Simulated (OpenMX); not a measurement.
GaP:

```
Ga P
1.0
     3.84172    0.00000    0.00000
    -1.92086    3.32703    0.00000
     0.00000    0.00000    6.33293
Ga P
2 2
Cartesian
  0.0000 2.2180 0.0003
  1.9209 1.1090 3.1668
  0.0000 2.2180 2.3682
  1.9209 1.1090 5.5346
```

Measurements of this composition are mostly on another form, of space group No. 216.

Base run:

```yaml
Program: OpenMX 3.8.5
Functional: PBE
Potentials_or_basis: OpenMX 2013 PBE set, Ga7.0-s3p2d2, P7.0-s2p2d1f1, grid cutoff 500 Ry
k_mesh: 7 × 7 × 3
Occupations: fermi-dirac, width 0.05 eV
Spin: no spin polarisation
```

Its results: band gap on the k mesh 1.41 eV, direct; pressure 4.2 GPa; largest force 0.008 eV/Å.

The run is repeated on the same cell with these changes: dispersion from none to D4. What comes out?

Band gap on the k mesh 1.41 eV, direct; pressure 0.9 GPa; largest force 0.012 eV/Å.

Dispersion adds attraction, which lowers the pressure at fixed volume and, as a term added to the energy, leaves the levels alone.

Caveats: an odd mesh through Γ misses points on the zone boundary, where band edges often lie; the basis of atomic orbitals isn't converged, which shifts pressures, moduli and gaps.

Wall time of the runs with 4 atoms in the input: PBE single point, 2.3 min; PBE+D4 single point, 2.3 min. They ran on one thread of Arm Neoverse V2. Each time covers all that its run computed. The hosts were shared with other jobs, which can slow a run.
